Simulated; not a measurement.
# SiO2 with Cr replacing Si, one structure, two calculations

Cell: a supercell of SiO2 (cristobalite type, P4_12_12) built from an entry of the Crystallography Open Database (COD), with the ions relaxed around the defect (PBE).

Space group C2 (No. 5); a = 15.6069, b = 7.0456, c = 7.0456 Å, β = 116.84°.

| site | Wyckoff | site symmetry | x | y | z |
| --- | --- | --- | --- | --- | --- |
| Cr | 2a | 2 | 0.0000 | 0.2962 | 0.0000 |
| Si2 | 2b | 2 | 0.5000 | 0.3194 | 0.5000 |
| Si3 | 4c | 1 | 0.3683 | 0.0136 | 0.5425 |
| Si4 | 4c | 1 | 0.3751 | 0.4904 | 0.0730 |
| Si5 | 4c | 1 | 0.7541 | 0.6922 | 0.7604 |
| O9 | 4c | 1 | 0.8879 | 0.1575 | 0.9331 |
| O10 | 4c | 1 | 0.4050 | 0.1934 | 0.4506 |
| O11 | 4c | 1 | 0.7793 | 0.5870 | 0.5867 |
| O12 | 4c | 1 | 0.2875 | 0.5355 | 0.1340 |
| O13 | 4c | 1 | 0.6743 | 0.8567 | 0.6482 |
| O14 | 4c | 1 | 0.1493 | 0.7876 | 0.0552 |
| O15 | 4c | 1 | 0.5258 | 0.4550 | 0.7064 |
| O16 | 4c | 1 | 0.5434 | 0.9318 | 0.2511 |

One atom of each set is listed; the run and its k-mesh use a cell of 24 atoms with edges of 8.56, 8.56, 7.05 Å.

First run. Method: Kohn–Sham DFT, PBE, plane waves and PAW, scalar-relativistic, collinear spin, 420 eV cutoff, Γ-centred 3×3×3 k-points, Fermi–Dirac smearing 0.01 eV, cell charge -1. Start moments as typed (μB): 3 on each Cr, none on the rest.

```json
{"site": "Cr", "V_zz (10²¹ V/m²)": "4.94", "η": "0.29", "m (μB)": "2.21"}
{"site": "Si2", "V_zz (10²¹ V/m²)": "-0.46", "η": "0.57", "m (μB)": "0.00"}
{"site": "Si3", "V_zz (10²¹ V/m²)": "-1.99", "η": "0.25", "m (μB)": "0.00"}
{"site": "Si4", "V_zz (10²¹ V/m²)": "-2.50", "η": "0.31", "m (μB)": "0.00"}
{"site": "Si5", "V_zz (10²¹ V/m²)": "0.61", "η": "0.52", "m (μB)": "0.00"}
{"site": "O9", "V_zz (10²¹ V/m²)": "6.41", "η": "0.28", "m (μB)": "0.02"}
{"site": "O10", "V_zz (10²¹ V/m²)": "9.43", "η": "0.18", "m (μB)": "0.00"}
{"site": "O11", "V_zz (10²¹ V/m²)": "9.57", "η": "0.19", "m (μB)": "0.00"}
{"site": "O12", "V_zz (10²¹ V/m²)": "9.59", "η": "0.20", "m (μB)": "0.00"}
{"site": "O13", "V_zz (10²¹ V/m²)": "9.49", "η": "0.19", "m (μB)": "0.00"}
{"site": "O14", "V_zz (10²¹ V/m²)": "8.89", "η": "0.34", "m (μB)": "0.00"}
{"site": "O15", "V_zz (10²¹ V/m²)": "8.86", "η": "0.32", "m (μB)": "0.00"}
{"site": "O16", "V_zz (10²¹ V/m²)": "6.40", "η": "0.18", "m (μB)": "0.02"}
```

Second run. The same atoms and settings, except that the functional is r2SCAN and the cutoff is 500 eV.

(1) Given the first result, estimate the second.

## Answers

(1) 

```tsv
site	V_zz	η	change of V_zz	m (μB)
Cr	4.87	0.55	-0.07	2.27
Si2	-0.45	0.49	+0.01	0.00
Si3	-2.08	0.20	-0.09	0.00
Si4	-2.57	0.30	-0.07	0.00
Si5	0.59	0.52	-0.02	0.00
O9	6.26	0.45	-0.15	0.02
O10	9.33	0.18	-0.10	0.00
O11	9.46	0.20	-0.11	0.00
O12	9.49	0.20	-0.10	0.00
O13	9.36	0.19	-0.13	0.00
O14	8.79	0.34	-0.10	0.00
O15	8.78	0.31	-0.08	0.00
O16	5.95	0.13	-0.45	0.02
```

The largest change of V_zz is on O16, from 6.40 to 5.95. The whole tensor moves most on Cr, by 2.48 along its most changed direction. In per cent, |V_zz| changes by -1 on Cr, -4 to +5 on Si, -7 to -1 on O (all sites that start above 0.5). Where |V_zz| stays above 0.1, η moves most on Cr, from 0.29 to 0.55.

The defect repeats with the cell of 24 atoms, so it feels its images: sites between two images don't show the values beside a lone defect, and zeros or small values of η there can come from the images' arrangement. O and Si carry a gradient in the pure host already, so the values there aren't the defect's effect alone. A uniform background compensates the cell's charge.
For the first run: The centre was started off its lattice site, so that it could distort. With a gap of 0.7 eV on this mesh, small gradients can still move by 0.1 × 10²¹ V/m² or more as the k-mesh gets denser.
For the second run: The program didn't check the stability of this electronic state in full, so a lower one may lie near.

Cost: of two timed runs behind this (inputs of 24 atoms), the shorter needed 2 min of wall time and the longer 4.4 min, on 4 threads of Arm Neoverse V1 or Arm Neoverse V2. Launch command: `dft run input.yaml --threads 4 --pin off --max-ram 8192MiB --backend cpu --events-out ev --progress --plain --runs-dir out`. The machines were shared, so the times are rough. The program was a development build.
